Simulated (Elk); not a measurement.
YN:

```
CELL_PARAMETERS angstrom
0.00000 2.43850 2.43850
2.43850 0.00000 2.43850
2.43850 2.43850 0.00000
ATOMIC_POSITIONS crystal
Y 0.00000 0.00000 0.00000
N 0.50000 0.50000 0.50000
```

Base run:

| Item | Value |
| --- | --- |
| Program | Elk 11.2.3 (patched build) |
| Functional | PBEsol |
| Potentials or basis | APW+lo |
| rgkmax | 8 |
| k mesh | 9 × 9 × 9 |
| Occupations | fermi-dirac, width 0.05 eV |
| Spin | no spin polarisation |

Its results: band gap on the k mesh 0.16 eV, indirect (least direct gap 0.56 eV).

The run is repeated on the same cell with these changes: functional from PBEsol to PBE; muffin-tin radii from N 1.76, Y 2.55 bohr to Y 2.55, N 1.76 bohr. What comes out?

Band gap on the k mesh 0.24 eV, indirect (least direct gap 0.64 eV).

A k mesh can miss the band edges.

Not every run made on this cell is shown here.

Wall-clock times with 2 atoms in the input: PBEsol band structure, 6.9 s on 4 threads; PBE band structure, 11 s on 2 threads. They ran on Arm Neoverse V2. The times give a sense of scale, and aren't a controlled comparison. The hosts were shared with other jobs.
